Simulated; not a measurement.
Ag₃Sb: strain energy, fitted

Ag₃Sb, Pmm2, a = 3.226 Å, b = 4.668 Å, c = 5.009 Å. The structure is a COD entry; whether it is the stable form wasn't checked. The program: PBEsol, PAW, 420 eV, Γ-centred 16×12×10 mesh on 4 atoms, Gaussian smearing 0.10 eV; no spin polarisation. Series: equal strain along all axes, cell held, atoms relaxed; x is the strain in per cent. y is the free energy over the unstrained cell, V0 = 18.859 Å³/atom.

```tsv
x (%)	y (meV/atom)
-6.0	?
-4.0	99.49
-2.0	23.16
0.0	0.00
2.0	17.84
4.0	66.76
6.0	138.61
```

Task: Fit y = c2 x² + c3 x³ to the other rows, turn c2 into a modulus, and predict the missing energy.

Result: Least squares on the rows shown. y = 5.2443 x² − 0.23605 x³. In eV per unit strain² c2 is 52.44; the stiffness is B for this strain (E = 9/2 B V0 ε², shape held): 2 × 52.44 × 160.2 / (9 × 18.859) = 99 GPa. The unstrained cell keeps some stress along the strain, worth a slope of -0.40 meV/atom per %, which the form leaves out. At x = -6.0 the fit asked for gives 239.78 meV/atom. The run gave 244.35 meV/atom, so the fit is 4.57 meV/atom too low, 1.9 % of the span of the series, against an rms of 1.16 meV/atom on the fitted rows. The row lies outside the fitted range. With a term in x⁴ added, a fit to the same known rows predicts 249.33 meV/atom, which misses by about as much or more on the other side: the known rows don't fix the higher terms.

Wall time of the runs with 4 atoms in the input, where recorded: PBEsol single point, 49 s; PBEsol relaxation (6 runs), 2.1 to 3.2 min each. They ran on one thread of Intel Xeon 6975P-C (Granite Rapids). The times give a sense of scale, and aren't a controlled comparison. The hosts were shared, so the times are rough. The program was a development build.
